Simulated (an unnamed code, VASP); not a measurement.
# BAs in two plane-wave programs, part 2 of 2

Wanted: the spread between two codes on one cell, functional and k mesh. The cell is taken from a series of runs on this material, whose earlier steps may have relaxed, scaled, displaced or heated it; both programs get it as it stands.

VASP 6.6.1 and the unnamed code.

So far. Step 5 (unnamed code: single point, LDA, pair 2): The run ends at a pressure of -0.95 GPa, with forces up to 0.0017 eV/Å. Step 6 (VASP: single point, LDA, pair 2): The run ends at a pressure of -0.16 GPa, with forces up to 0.0094 eV/Å.

## Step 8: VASP: single point, LDA, pair 3

Level of this step: LDA; plane waves and PAW (B, As) (VASP).

With cell and atoms fixed, the geometry can't cause a difference; cores, projectors, grids and the points listed under the comparison can. The cell compared in this pair holds 26.28 Å³, against 26.70 Å³ for the pair before.

The input, INCAR:

```
SYSTEM = BAs
PREC = Accurate
ENCUT = 500
EDIFF = 1E-06
NELM = 120
ISMEAR = -1
SIGMA = 0.02
LREAL = .FALSE.
ALGO = Normal
GGA = PW92
NBANDS = 10
LORBIT = 11
LWAVE = .FALSE.
LCHARG = .FALSE.
ISIF = 2
LASPH = .TRUE.
GGA_COMPAT = .FALSE.
EFERMI = MIDGAP
```

The input, POSCAR:

```
BAs
1.0
   -1.6551460560     -0.9555990210      2.7693020436
    1.6551460560     -0.9555990210      2.7693020436
    0.0000000000      1.9111980419      2.7693020436
B As
1 1
Direct
    0.9992650846      0.9992650846      0.9992650846
    0.7507349154      0.7507349154      0.7507349154
```

The input, KPOINTS:

```
Automatic mesh
0
Gamma
8 8 8
0 0 0
```

PAW data sets: B and As (LDA family, release 64).

Run with:

```
$ mpirun -np 1 vasp_std
```

Numbers of over 12 decimals in the logs are rounded to 6 here.

Log:

```text
[... set-up lines as in an earlier step ...]
 entering main loop
       N       E                     dE             d eps       ncg     rms          rms(c)
DAV:   1     0.111765351957E+02    0.11177E+02   -0.38920E+03  1300   0.695E+02
DAV:   2    -0.130711222069E+02   -0.24248E+02   -0.23048E+02  1748   0.108E+02
DAV:   3    -0.137154193010E+02   -0.64430E+00   -0.64339E+00  1582   0.176E+01
DAV:   4    -0.137170782834E+02   -0.16590E-02   -0.16589E-02  1554   0.989E-01
[...]
DAV:  10    -0.129129195772E+02   -0.54631E-05   -0.85549E-05  1424   0.561E-02    0.138E-02
DAV:  11    -0.129129209614E+02   -0.13843E-05   -0.18408E-06  1520   0.986E-03    0.129E-02
DAV:  12    -0.129129208272E+02    0.13427E-06   -0.63678E-07   816   0.375E-03
   1 F= -.12912921E+02 E0= -.12912921E+02  d E =-.142867E-12
```

From OUTCAR (step 8):

```text
  Total        0.7722924      0.7722924     -0.5062320     -0.0000000      0.0000000      0.0000000
  in kB       47.0824165     47.0824165    -30.8621790     -0.0000000      0.0000000      0.0000000
  external PRESSURE =      21.1008847 kB  Pullay stress =       0.0000000 kB

 POSITION                                       TOTAL-FORCE (eV/Angst)
 -----------------------------------------------------------------------------------
      0.00000     -0.00000      8.30180         0.000000      0.000000     -0.007810
      0.00000     -0.00000      6.23704         0.000000     -0.000000      0.007810
 -----------------------------------------------------------------------------------
    total drift:                               -0.000000      0.000000      0.000000

  FREE ENERGIE OF THE ION-ELECTRON SYSTEM (eV)
  ---------------------------------------------------
  free  energy   TOTEN  =       -12.9129208272 eV

  energy  without entropy=      -12.9129208272  energy(sigma->0) =      -12.91292083

[... 1 part as in an earlier step ...]

[... 2 further parts left out ...]
[key lines of the parts left out:]
E-fermi :   7.1583
```

The run ends at a pressure of 2.11 GPa, with forces up to 0.0078 eV/Å.

## Step 9: unnamed code: single point, LDA, pair 3

The same cell, functional (in two slightly different forms), mesh and smearing now go to the unnamed code, which takes its cutoff from its data sets.

The cell is taken from a series of runs on this material, whose earlier steps may have relaxed, scaled, displaced or heated it; both programs get it as it stands.

The input, input.yaml:

```yaml
crystal:
  lattice:
    - [-1.655146056, -0.955599021, 2.7693020436]
    - [1.655146056, -0.955599021, 2.7693020436]
    - [0.0, 1.9111980419, 2.7693020436]
  atoms:
    - { symbol: B, position: [-0.0007349154, -0.0007349154, -0.0007349154] }
    - { symbol: As, position: [0.7507349154, 0.7507349154, 0.7507349154] }
kpoints:
  mp_grid: { grid: [8, 8, 8] }
hamiltonian:
  xc: lda
scf:
  occupations: { method: fermi_dirac, width: 0.02 }
  n_extra_bands: 4
output:
  eigenvalues: true
  forces: true
  stress: true
```

Run with:

```
$ dft run input.yaml --threads 8 --pin off --max-ram 18432MiB --backend cpu --events-out ev --progress --plain --runs-dir out
```

Log:

```text
[...]
Crystal: 2 atoms, lattice volume = 26.280 Å³
Basis set: ecut = 420 eV, 531 PW (Γ)
Bands: 13, of which v1, the nominal top of the filled ones, is band 9 counted from 1 (8 counted from 0)
Symmetry: 6 space group operations
[...]
k-points: 65 of 512 (time reversal used)
[...]
--- Band table (eV; the first three rows and the last of 65) ---
  k-point 0: bands = [... 5 lower, -4.2983, 11.2794, 11.5012, 11.5012, 14.4154, 14.8592, 14.8592, 16.6062]
  k-point 1: bands = [... 5 lower, -4.0309, 9.5122, 10.8451, 11.0268, 14.7809, 15.2029, 15.4591, 17.7966]
  k-point 2: bands = [... 5 lower, -3.2501, 6.4566, 10.1219, 10.2630, 14.5487, 15.9917, 16.2405, 19.5158]
  k-point 64: bands = [... 5 lower, -1.4920, 2.3918, 9.7223, 9.7223, 14.6527, 16.3790, 16.3790, 20.3606]
[key lines of the parts left out:]
SCF converged after 6 iterations
Free energy (F): -4923.515457 eV
Fermi energy:    12.002027 eV
P = ⅓ Tr σ = 1.2582 GPa (12.582 kbar)
```

Wall time 0.44 s (8 threads of Arm Neoverse V2, shared host); peak memory 0.31 GiB.

The run ends at a pressure of 1.26 GPa, with forces up to 9.2e-4 eV/Å.

## Step 10: Differences

What differs besides the data sets and the points named for the pairs above, as far as they apply: the data sets hold 18 valence electrons in the unnamed code (on its default PAW (the set named soft_2) files) and 8 in VASP. Total energies have different zeros and are not compared.

Both answers:

| quantity | unnamed code | VASP | difference |
| --- | --- | --- | --- |
| pressure (GPa) | 1.26 | 2.11 | -0.85 |
| gap on the k mesh (eV) | 1.024 | 1.020 | +0.004 |

The largest component of a force difference here is 7 meV/Å. A gap on the mesh is an upper bound, since the band edges may lie between its points.

## Step 11: Summary of results

| Item | Value |
| --- | --- |
| difference in gap on the k mesh (single point, LDA, pair 1) | 0.0044 eV |
| difference in pressure (single point, LDA, pair 1) | -0.84 GPa |
| difference in gap on the k mesh (single point, LDA, pair 2) | 0.0050 eV |
| r.m.s. force difference (single point, LDA, pair 2) | 6.4 meV/Å |
| difference in pressure (single point, LDA, pair 2) | -0.79 GPa |
| difference in gap on the k mesh (single point, LDA, pair 3) | 0.0045 eV |
| difference in pressure (single point, LDA, pair 3) | -0.85 GPa |

What this shows: The difference in pressure is -0.85 GPa (single point, LDA, pair 3), within the 1 GPa picked in this series as the mark of a large difference. The data sets hold unlike numbers of valence electrons (18 in the unnamed code and 8 in VASP), so part of the differences may come from the potentials. 5 further pairs of this series are not shown here. Such differences can come from data sets, numerical settings and the points named under the comparisons, not from the functional's error against experiment.

[Lines on the potential files, build, host, timing and source positions are cut from VASP's logs without a mark.]

[Logs are printed without paths, hosts, clocks, repeated set-up lines and the standing remarks that a program may print on its own settings, such as how far it seeks lower states.]

[Hosts, paths, dates, database ids (printed as entryN), source tags and the programs' standing remarks are cut or masked in the printed files.]

[VASP runs that did not converge can be left out without a line of their own.]
